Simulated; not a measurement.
HBr in its lowest state found on the top face of a (101) slab of Sn (I4/mmm (No. 139)), 3 planes, outer planes Sn (top) and Sn (bottom); 1 a cell of 39.15 Å², its atoms last:

```xyz
14
Lattice="6.5133 0.0000 0.0000 -3.2566 6.0108 0.0000 0.0000 0.0000 24.3904" Properties=species:S:1:pos:R:3 pbc="T T T"
Sn    0.0000    1.7645    8.0000
Sn   -1.6283    4.7698    8.0000
Sn    3.2566    1.7645    8.0000
Sn    1.6283    4.7698    8.0000
Sn   -0.0093    3.6691   10.5225
Sn    1.6438    0.6867   10.5275
Sn    3.2427    3.7133   10.5311
Sn    4.8951    0.7055   10.5263
Sn    0.0252    5.5907   13.0330
Sn    1.6209    2.6319   13.0535
Sn    3.2640    5.6471   13.0585
Sn    4.8706    2.6149   13.0739
Br    1.6708    0.8261   16.5285
H     2.3344    0.3014   15.3326
```

Theory: DFT PBE+D3(BJ), scalar-relativistic, plane waves, PAW. Plane waves to 420 eV, a k mesh through Γ of 3×3×1 on the computed 14-atom cell and Gaussian smearing (0.10 eV); no spin polarisation. A dipole correction removes the field between periodic images along c.

The clean top face has a work function of 3.64 eV. Adsorption changes the slab's dipole along +c by Δp = -0.1478 e·Å a cell (-0.71 D an adsorbate).

Q: What change of work function does the Helmholtz equation give?

A: A sheet of dipoles makes a step in an electron's potential energy of −e·Δp/(ε0·A), and e/ε0 = 180.95 eV·Å for Δp in e·Å: −180.95 × (-0.1478)/39.15 = +0.68 eV. This is the change of φ(top) − φ(bottom). If the bottom face is unmoved, φ(top) becomes 4.32 eV.

Q: How does that compare with the calculation?

A: φ(top) changes by +0.69 eV and φ(bottom) by 0.00 eV, so their difference changes by +0.69 eV. The bottom face hardly moves.

Q: What does the sign say about the electrons?

A: The change of dipole points into the surface (negative end outward), so the work function rises. The molecule's own dipole can set this sign. Δp also holds the adsorbate's own dipole and the moves of the surface atoms, so it isn't a charge transfer alone.

The reference crystal is a form of Sn, which isn't its usual structure.

Wall-clock times, where recorded: PBE+D3(BJ) cell relaxation, 2.8 s; PBE+D3(BJ) single point (3 runs, 2 to 14 atoms), 1.5 to 8.3 s each; PBE+D3(BJ) relaxation (5 runs, 2 to 14 atoms), 13 to 98 s each. They ran on 4 threads of various AMD EPYC, Arm Neoverse and Intel Xeon processors. Launch command of the longest: `dft run input.yaml --threads 4 --pin off --max-ram 12288MiB --backend cpu --events-out ev --progress --plain --runs-dir out`. Each time covers all that its run computed. The hosts were shared, so the times are rough. The program was a development build.
